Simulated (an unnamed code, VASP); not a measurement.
**Hf2N in VASP and in the unnamed code**

Contents of INCAR:

```
  PREC = Accurate
  ENCUT = 520
  EDIFF = 1E-6
  ISMEAR = 0
  SIGMA = 0.1
  LREAL = F
  LASPH = T
  NELM = 60
  ALGO = Normal
  ISIF = 2
  LWAVE = F
  LCHARG = F
  GGA = PS
  NBANDS = 34
```

File KPOINTS:

```
regular mesh
0
Gamma
  1 1 2
```

File POSCAR:

```
Hf2N
1.0
    5.3693977654      0.0676091837     -0.0100803791
    0.0676091837      5.3410076941     -0.0219378807
   -0.0061511044     -0.0133866191      3.2797232594
Hf N
4 2
Direct
    0.3051421287      0.3155232424      0.0022894410
    0.7149827838      0.7047324257     -0.0067798012
    0.7914297399      0.2086445349      0.4845145773
    0.2056250317      0.8024808480      0.5019572923
    0.0025836130      0.0049123148     -0.0173675411
    0.5018637063      0.5025965176      0.5211968231
```

Input for the unnamed code:

```yaml
crystal:
  lattice:
    - [5.3693977654, 0.0676091837, -0.0100803791]
    - [0.0676091837, 5.3410076941, -0.0219378807]
    - [-0.0061511044, -0.0133866191, 3.2797232594]
  atoms:
    - { symbol: Hf, position: [0.3051421287, 0.3155232424, 0.002289441] }
    - { symbol: Hf, position: [0.7149827838, 0.7047324257, -0.0067798012] }
    - { symbol: Hf, position: [0.7914297399, 0.2086445349, 0.4845145773] }
    - { symbol: Hf, position: [0.2056250317, 0.802480848, 0.5019572923] }
    - { symbol: "N", position: [0.002583613, 0.0049123148, -0.0173675411] }
    - { symbol: "N", position: [0.5018637063, 0.5025965176, 0.5211968231] }
basis:
  ecutwfc: 420
kpoints:
  mp_grid: { grid: [1, 1, 2] }
hamiltonian:
  xc: pbesol
scf:
  occupations: { method: gaussian, width: 0.1 }
output:
  forces: true
  stress: true
  eigenvalues: true
```

Change from the starting cell: kmesh displaced: [1, 1, 2] Gamma-centred.

Alike in both runs: task single point; functional PBEsol; k mesh 1 × 1 × 2; occupations gaussian, width 0.1 eV; no spin polarisation.

|  | VASP | unnamed code |
| --- | --- | --- |
| version | VASP 6.6.1 | unnamed code |
| potentials or method | VASP PAW PBE potentials, release 64 (Hf_pv, N) | scalar-relativistic, plane waves, PAW |
| plane-wave cutoff (eV) | 520 | 420 |
| valence electrons in the cell | 50 | 114 |

|  | VASP | unnamed code | unnamed code less VASP |
| --- | --- | --- | --- |
| gap on the k mesh at the Fermi level (eV) | none | none | - |
| pressure (GPa) | -4.5 | -3.6 | +0.83 |
| largest component of the traceless stress (GPa) | 9.56 | 9.42 | -0.145 |
| rms of the force components (eV/Å) | 0.771 | 0.768 | -0.0038 |

Atom by atom the forces differ by 0.023 eV/Å (rms over components). A gap of «none» marks a metal or a gap that the smearing closes. The two sets of potentials don't hold the same shells in valence.

Caveats: the k mesh is coarse (spacing up to 1.18 Å⁻¹), so the values aren't converged; the PAW data sets were made with another functional, which shifts forces and pressure a little (VASP). Spin-orbit coupling is left out, which matters for the levels of Hf.

Cost of the runs:

|  | VASP | unnamed code |
| --- | --- | --- |
| wall time | not given | 1.7 s |
| run on | 1 core | 1 thread |
| processor | AMD EPYC 7R43 (Zen 3) | Arm Neoverse V1 |
| launch command | `mpirun -np 1 vasp_std > vasp.out` | `dft run input.yaml --threads 1 --pin off --max-ram 2560MiB --backend cpu --events-out ev --progress --plain --runs-dir out` |

Each run was timed once on a shared host, so it is rough. A time includes anything else that the run computed. The unnamed code was a development build. These times show the scale of the cost.
